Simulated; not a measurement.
**Strain response of Ta2H**

Computed with DFT PBE, scalar-relativistic, plane waves, PAW. (420 eV cutoff, 10×8×8 k-mesh, Gaussian smearing of 0.10 eV, no spin polarisation)

Starting point, cell and atoms relaxed:

```xyz
6
Lattice="3.4235 0.0000 0.0000 0.0000 4.7710 0.0000 0.0000 0.0000 4.7982" Properties=species:S:1:pos:R:3 pbc="T T T"
Ta    0.8559    1.1928    1.2683
Ta    0.8559    3.5783    3.5299
Ta    2.5676    3.5783    1.2683
Ta    2.5676    1.1928    3.5299
H     0.0000    0.0000    0.0000
H     1.7118    2.3855    0.0000
```

Deformation: uniaxial strain along c, with the lengths of a and b and the atoms relaxed and the angles held, all within the symmetry that the strain leaves. Energies are extrapolated to zero smearing. On this cell's mesh the reference holds a stress of up to 0.34 GPa.

Spin–orbit coupling is left out, which can shift energies with elements as heavy as these.

Question: Give the structure at -4.0 %.

Answer:
```xyz
6
Lattice="3.4790 0.0000 0.0000 0.0000 4.8446 0.0000 0.0000 0.0000 4.6063" Properties=species:S:1:pos:R:3 pbc="T T T"
Ta    0.8697    1.2111    1.2152
Ta    0.8697    3.6334    3.3911
Ta    2.6092    3.6334    1.2152
Ta    2.6092    1.2111    3.3911
H     0.0000    0.0000    0.0000
H     1.7395    2.4223    0.0000
```
Space group C222 (21), 12.8 meV/atom over the relaxed crystal.

Wall-clock times with 6 atoms in the input, where recorded: PBE single point, 24 s; PBE cell relaxation (3 runs), 97 s to 1.7 min each. They ran on one thread (processor not recorded). The times give a sense of scale, and aren't a controlled comparison. The program was a development build.
